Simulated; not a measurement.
## SrC2 (I4/mmm) under several functionals

Plane-wave DFT with scalar-relativistic PAW potentials. The same structure was relaxed (cell and atoms, symmetry kept) in separate runs at each level. No spin polarisation.

```csv
level,cutoff (eV),k mesh,V (Å³/atom),a (Å),c (Å),gap (eV),B0 (GPa)
LDA,420,10×10×10,17.750,3.992,6.684,1.27,–
PBEsol,420,10×10×10,18.438,4.050,6.745,1.42,51
r2SCAN,500,10×10×10,19.075,4.101,6.806,2.00,51
PBE,420,10×10×10,19.284,4.123,6.806,1.69,46
```

Question: Where does PBE+D3(BJ) (420 eV, k mesh 10×10×10) fall?

Answer: V (Å³/atom) 18.754, a (Å) 4.078, c (Å) 6.766, gap (eV) 1.60. Its volume is between those of PBEsol and r2SCAN. The usual order of volumes, LDA < PBEsol < PBE, holds here (17.750, 18.438, 19.284 Å³/atom). As a rule LDA overbinds; PBEsol, built on the gradient expansion of slowly varying densities, lies between LDA and PBE; PBE's stronger gradient term for exchange weakens bonds. Adding D3 to PBE changes the volume by -2.7 %; the term is attractive, so it pulls cells in. In ionic crystals its C6 for cations, set by coordination number and not by charge, is often too large, so it can pull in too far. r2SCAN lies 1.1 % under PBE in volume. B0 goes from 51.4 to 46.5 GPa as the volume grows by 4.6 %; on one curve with B' = 4.5 the volume alone, B ∝ V^(−B'), would give 42.1 GPa, and the rest of the difference is the functional's own stiffness. Each gap belongs to its own cell, so it mixes the functional's effect with that of the volume; gaps are the least found on the k mesh or on a band path.

Time and hardware: 24 of the runs behind this (inputs of 3 atoms) took 13 to 78 s of wall time each (median 23 s), on 1 to 2 threads of various Arm Neoverse and Intel Xeon processors. Among them: PBE cell relaxation, 13 s on 2 threads; PBEsol cell relaxation (2 runs), 35 to 78 s each on one thread. The times give a sense of scale, and aren't a controlled comparison. The hosts were shared, so the times are rough. The program was a development build.
